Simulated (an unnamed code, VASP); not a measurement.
Given: the input of a run of the unnamed code on SiC (Moissanite).

input.yaml

```yaml
crystal:
  lattice:
    - [3.1363290418, 0.0, 0.0]
    - [-1.5681645209, 2.7161406248, 0.0]
    - [0.0, 0.0, 5.1470055276]
  atoms:
    - { symbol: Si, position: [0.6666666667, 0.3333333333, 0.5] }
    - { symbol: Si, position: [0.3333333333, 0.6666666667, 0.0] }
    - { symbol: C, position: [0.6666666667, 0.3333333333, 0.885] }
    - { symbol: C, position: [0.3333333333, 0.6666666667, 0.385] }
hamiltonian:
  xc: blyp
  pseudopotentials: { kind: paw }
  dispersion: d3bj
kpoints:
  mp_grid: { grid: [10, 10, 5] }
scf:
  occupations: { method: fermi_dirac, width: 0.05 }
output:
  forces: true
  stress: true
  eigenvalues: true
```

Potentials or basis: unnamed-code PAW.

The run is started by

```console
$ dft run input.yaml --threads 2 --pin off --max-ram 5120MiB --backend cpu --events-out ev --progress --plain --runs-dir out
```

Problem. Translate it to VASP 6.6.1. Potentials there: VASP PAW PBE potentials, release 64 (Si, C).

Solution. As run (the cutoff follows the program's own potentials):

The input INCAR:

```
AGGAC = 1.0
AGGAX = 1.0
ALDAC = 0.0
ALDAX = 1.0
ALGO = Normal
EDIFF = 1E-6
ENCUT = 520
GGA = B5
ISIF = 2
ISMEAR = -1
IVDW = 12
LASPH = T
LCHARG = F
LREAL = F
LWAVE = F
NBANDS = 16
NELM = 60
PREC = Accurate
SIGMA = 0.05
VDW_A1 = 0.4298
VDW_A2 = 4.2359
VDW_S6 = 1.0
VDW_S8 = 2.6996
```

KPOINTS

```
k-points
0
Gamma
  10 10 5
```

The input POSCAR:

```
SiC
1.0
    3.1363290418      0.0000000000      0.0000000000
   -1.5681645209      2.7161406248      0.0000000000
    0.0000000000      0.0000000000      5.1470055276
Si C
2 2
Direct
    0.6666666667      0.3333333333      0.5000000000
    0.3333333333      0.6666666667      0.0000000000
    0.6666666667      0.3333333333      0.8850000000
    0.3333333333      0.6666666667      0.3850000000
```

Potentials or basis: VASP PAW PBE potentials, release 64 (Si, C).

The run is started by

```sh
$ cat potpaw_PBE.64/Si/POTCAR potpaw_PBE.64/C/POTCAR > POTCAR
$ mpirun -np 1 vasp_std > vasp.out
```

Both were run:

|  | VASP | unnamed code | unnamed code less VASP |
| --- | --- | --- | --- |
| gap on the k mesh at the Fermi level (eV) | 2.73 | 2.73 | -0.005 |
| least direct gap on the mesh (eV) | 4.21 | 4.19 | -0.012 |
| pressure (GPa) | -12.1 | -12.6 | -0.53 |
| largest component of the traceless stress (GPa) | 1.06 | 1.05 | -0.012 |
| rms of the force components (eV/Å) | 0.393 | 0.391 | -0.0017 |
| dispersion energy (meV/atom) | -607.4 | -607.5 | -0.06 |

Atom by atom the forces differ by 0.002 eV/Å (rms over components).

Caveats: the PAW data sets were made with another functional, which shifts forces and pressure a little (VASP); an odd mesh through Γ misses points on the zone boundary, where band edges often lie (VASP); odd divisions of the mesh miss points on the zone boundary, where band edges often lie, so the gap on the mesh can be too wide (unnamed code); the pressure holds a Pulay correction of +0.3 GPa for the finite cutoff (unnamed code); the PAW data sets come from PBE, with cores solved anew for the run's functional, which leaves a small shift of forces and pressure (unnamed code). BLYP gaps usually lie below the measured ones, often by a third to a half.

Run times:

|  | unnamed code | VASP |
| --- | --- | --- |
| wall time | 1.1 s | not given |
| run on | 2 threads | 1 core |
| processor | Intel Xeon at 2.6 GHz (Ice Lake) | Intel Xeon Platinum 8488C (Sapphire Rapids) |
| launch command | `dft run input.yaml --threads 2 --pin off --max-ram 5120MiB --backend cpu --events-out ev --progress --plain --runs-dir out` | `mpirun -np 1 vasp_std > vasp.out` |

Each time is that of a single run on a host shared with other jobs, which can slow it. A run may also have computed things that aren't shown. The unnamed code was a development build. These times show the scale of the cost.
